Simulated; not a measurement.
# MnRh: compression at zero temperature

The task here is to estimate one member of a computed series from the others.

Method: DFT PBEsol, scalar-relativistic, plane waves, PAW.

2 further runs of the same task are left out: 2 set aside as unsound or not needed.

### The system as given

The structure is cubic, space group Pm-3m (No. 221). Conventional cell: a = 2.988 Å, b = 2.988 Å, c = 2.988 Å, α = 90.00°, β = 90.00°, γ = 90.00°. Mn (site symmetry m-3m) is surrounded by 8 Rh at 2.59 Å. Rh (site symmetry m-3m) has 8 Mn at 2.59 Å as nearest neighbours.

As a file:

```
CELL_PARAMETERS angstrom
2.98765 0.00000 0.00000
0.00000 2.98765 0.00000
0.00000 0.00000 2.98765
ATOMIC_POSITIONS crystal
Mn 0.00000 0.00000 0.00000
Rh 0.50000 0.50000 0.50000
```

It is the result of an earlier relaxation at this level (volume 13.33 Å³/atom; gap on the mesh: none (metal), site moments up to 3.4 μB).

The first run:

File input.yaml:

```yaml
crystal:
  lattice:
    - [3.00669985, 0.0, 0.0]
    - [0.0, 3.00669985, 0.0]
    - [0.0, 0.0, 3.00669985]
  atoms:
    - { symbol: Mn, position: [0.0, 0.0, 0.0], spin: 3.69 }
    - { symbol: Rh, position: [0.5, 0.5, 0.5], spin: 0.63 }
basis:
  ecutwfc: 420
kpoints:
  mp_grid: { grid: [14, 14, 14] }
hamiltonian:
  xc: pbesol
scf:
  occupations: { method: gaussian, width: 0.1 }
output:
  forces: true
  stress: true
  eigenvalues: true
  populations: true
magnetization:
  spin_polarized: true
relax:
  adjacent_minimum: "off"
  f_tol: 0.008
  max_steps: 50
  cell: { stress_tol: 0.08, p_target: -2.0 }
```

Steps of the session up to this table: Relaxing at -2 GPa; Relaxing at 2 GPa; Target pressure 5 GPa; Relaxing at 10 GPa; Target pressure 20 GPa; 40 GPa.

One of the session's tables, all rows but one given; the rest of the session is left out.

Lengths are those of the vectors of the cell that was run:

| P (GPa) | V (Å³/atom) | a (Å) | b (Å) | c (Å) | ΔH (eV/atom) |
| --- | --- | --- | --- | --- | --- |
| -2 | 13.47 | 2.998 | 2.998 | 2.998 | -0.167 |
| 0 | 13.33 | 2.988 | 2.988 | 2.988 | 0.000 |
| 2 | 13.21 | 2.978 | 2.978 | 2.978 | 0.166 |
| 5 | 13.03 | 2.965 | 2.965 | 2.965 | 0.411 |
| 10 | ? | ? | ? | ? | ? |
| 20 | 12.31 | 2.909 | 2.909 | 2.909 | 1.596 |
| 40 | 11.60 | 2.852 | 2.852 | 2.852 | 3.085 |

Q: Estimate the row for P (GPa) = 10 from the others.

Worked estimate for «V (Å³/atom)». A straight line through the neighbours (5, 13.03) and (20, 12.31) gives 13.03 + (12.31 − 13.03) × (10 − 5) / (20 − 5) = 12.79; a parabola fitted to 4 rows on both sides gives 12.78.

**Answer.** V (Å³/atom): 12.77; a (Å): 2.945; b (Å): 2.945; c (Å): 2.945; ΔH (eV/atom): 0.813. In «V (Å³/atom)» the line misses by +0.02 and the parabola by +0.01.

ΔH is E + PV over the energy at zero pressure; a, b and c are the vectors of the computed cell. 

To keep in mind: Other structures may take over in this range; these runs cannot find them.

Run times: 7 timed runs behind this (inputs of 2 atoms) took 26 to 40 s of wall time each (median 31 s), on one thread of Arm Neoverse V2 (where recorded). Among them: PBEsol cell relaxation, 27 s. Some hosts were shared, and the program was a development build.
